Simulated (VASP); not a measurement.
**ZrO2: band structure with PBEsol**

Crystal: ZrO2.

```xyz
12
Lattice="5.2600 0.0000 0.0000 0.0000 5.0680 0.0000 0.0000 0.0000 5.0770" Properties=species:S:1:pos:R:3 pbc="T T T"
Zr    2.7878    3.7148    1.2692
Zr    2.4722    1.3532    3.8077
Zr    0.1578    1.3532    1.2692
Zr    5.1022    3.7148    3.8077
O     3.8345    2.3465    2.5385
O     1.4255    2.7215    0.0000
O     1.2045    2.7215    2.5385
O     4.0555    2.3465    0.0000
O     4.5289    4.7234    2.0003
O     0.7311    0.3446    4.5388
O     1.8989    0.3446    2.0003
O     3.3611    4.7234    4.5388
```

Measurements of this composition are mostly on another form, of space group No. 14.

* Program: VASP 6.6.1
* Task: band structure
* Functional: PBEsol
* Potentials or basis: VASP PAW PBE potentials, release 64 (Zr_sv, O)
* Cutoff: 520 eV
* k mesh: 4 × 4 × 4
* Occupations: fermi-dirac, width 0.05 eV
* Spin: no spin polarisation
* Further INCAR settings: ALGO = Normal; EDIFF = 1e-07

| Property | Result |
| --- | --- |
| Pressure | -0.5 GPa |
| Largest force | 0.208 eV/Å |
| Band gap on the k mesh | 3.81 eV, indirect (least direct gap 3.94 eV) |
| Band gap along the path | 3.81 eV, indirect (least direct gap 3.93 eV) |

Forces on the atoms (eV/Å):
```
Zr   0.044  0.143  0.145
Zr  -0.044 -0.143  0.145
Zr   0.044 -0.143  0.145
Zr  -0.044  0.143  0.145
O    0.075  0.047 -0.135
O   -0.075 -0.047 -0.135
O    0.075 -0.047 -0.135
O   -0.075  0.047 -0.135
O    0.164  0.099 -0.010
O   -0.164 -0.099 -0.010
O    0.164 -0.099 -0.010
O   -0.164  0.099 -0.010
```

Stress tensor (GPa, compression positive):
```
-0.04  0.00  0.00
 0.00 -1.19  0.00
 0.00  0.00 -0.15
```

Levels at the corners of the path, in eV from the valence-band top:
```tsv
point	band 44	band 45	band 46	band 47	band 48	band 49	band 50	band 51	band 52	band 53
Γ	-0.96	-0.80	-0.30	-0.14	0.00	4.34	4.36	4.58	4.90	4.93
X	-0.85	-0.76	-0.42	-0.19	-0.13	3.81	4.26	4.37	4.87	4.99
X	-0.85	-0.76	-0.42	-0.19	-0.13	3.81	4.26	4.37	4.87	4.99
S	-1.49	-0.96	-0.96	-0.39	-0.39	3.91	3.91	4.21	4.21	5.22
S	-1.49	-0.96	-0.96	-0.39	-0.39	3.91	3.91	4.21	4.21	5.22
Y	-0.89	-0.39	-0.39	-0.27	-0.27	3.99	3.99	4.48	4.48	5.39
Y	-0.89	-0.39	-0.39	-0.27	-0.27	3.99	3.99	4.48	4.48	5.39
Γ	-0.96	-0.80	-0.30	-0.14	0.00	4.34	4.36	4.58	4.90	4.93
Γ	-0.96	-0.80	-0.30	-0.14	0.00	4.34	4.36	4.58	4.90	4.93
Z	-0.82	-0.69	-0.69	-0.45	-0.45	4.50	4.50	4.89	4.89	5.03
Z	-0.82	-0.69	-0.69	-0.45	-0.45	4.50	4.50	4.89	4.89	5.03
U	-1.01	-0.76	-0.76	-0.50	-0.50	4.15	4.15	4.41	4.41	4.92
U	-1.01	-0.76	-0.76	-0.50	-0.50	4.15	4.15	4.41	4.41	4.92
R	-1.48	-0.85	-0.85	-0.85	-0.85	4.01	4.01	4.01	4.01	5.05
R	-1.48	-0.85	-0.85	-0.85	-0.85	4.01	4.01	4.01	4.01	5.05
T	-1.40	-0.73	-0.73	-0.73	-0.73	4.45	4.45	4.45	4.45	5.39
T	-1.40	-0.73	-0.73	-0.73	-0.73	4.45	4.45	4.45	4.45	5.39
Z	-0.82	-0.69	-0.69	-0.45	-0.45	4.50	4.50	4.89	4.89	5.03
Y	-0.89	-0.39	-0.39	-0.27	-0.27	3.99	3.99	4.48	4.48	5.39
T	-1.40	-0.73	-0.73	-0.73	-0.73	4.45	4.45	4.45	4.45	5.39
U	-1.01	-0.76	-0.76	-0.50	-0.50	4.15	4.15	4.41	4.41	4.92
X	-0.85	-0.76	-0.42	-0.19	-0.13	3.81	4.26	4.37	4.87	4.99
S	-1.49	-0.96	-0.96	-0.39	-0.39	3.91	3.91	4.21	4.21	5.22
R	-1.48	-0.85	-0.85	-0.85	-0.85	4.01	4.01	4.01	4.01	5.05
```

Wall time 16 min on 1 thread of Intel(R) Xeon(R) Platinum 8488C (Sapphire Rapids) (shared host), peak memory 0.39 GiB.

Caveat: the PAW data sets were made with another functional, which shifts forces and pressure a little. As with any semilocal functional, this PBEsol gap is likely too small.
